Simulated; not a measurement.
# Point defect: Fe on a Te site in Te₃As₂

Level of theory: DFT PBEsol, scalar-relativistic, plane waves, PAW. Settings: 420 eV cutoff, 2×2×2 k-mesh, shifted by half a step, Gaussian smearing of 0.02 eV, collinear spin.

Host crystal, relaxed:

```
Te As
1.0
     7.07092   -2.01272   -0.06306
     7.07092    2.01272   -0.06306
    -0.95456    0.00000    9.69512
Te As
6 4
Direct
  0.02938 0.02938 0.28551
  0.97062 0.97062 0.71449
  0.78165 0.78165 0.34071
  0.21835 0.21835 0.65929
  0.37661 0.37661 0.03810
  0.62339 0.62339 0.96190
  0.20048 0.20048 0.14151
  0.79952 0.79952 0.85849
  0.61544 0.61544 0.44782
  0.38456 0.38456 0.55218
```

Supercell of 30 atoms, rows in host cell vectors: -1 2 0; 2 -1 0; 0 0 -1. Atoms relax at the host's cell from a start displaced at random by 0.05 Å near the defect, so other minima may exist. The cell is small, so energies carry finite-size errors of tenths of an eV. The host's Kohn–Sham gap is 0.22 eV. Atoms are taken from and returned to the elements' standard states.

Spin-orbit coupling is left out, which matters for the bands and energies of heavy elements.

Defect: Fe on a Te site at (0.029, 0.029, 0.286) of the host cell.

(1) What is the formation energy of the neutral defect?

(2) Does the neutral defect carry a moment, and how do its surroundings relax?

Results:

(1) 2.32 eV.

(2) It changes the cell's moment by 2.00 μB. The nearest neighbours before are 2 As at 2.76 Å, 1 As at 2.92 Å; after relaxation the atoms near the site are 2 As at 2.41 Å, 1 As at 2.48 Å, 2 Te at 2.69 Å, 2 Te at 3.36 Å; the largest move is 1.22 Å.

Cost: 5 of the runs behind this needed 3.1 s to 24 min of wall time each (median 6.3 s), on 4 threads of AMD EPYC 9R45 (Zen 5) or Intel Xeon Platinum 8488C (Sapphire Rapids), where recorded. Of these: PBEsol single point, 8.1 s; PBEsol relaxation, 24 min. The times give a sense of scale, and aren't a controlled comparison. Some machines were shared with other jobs. The program was a development build.
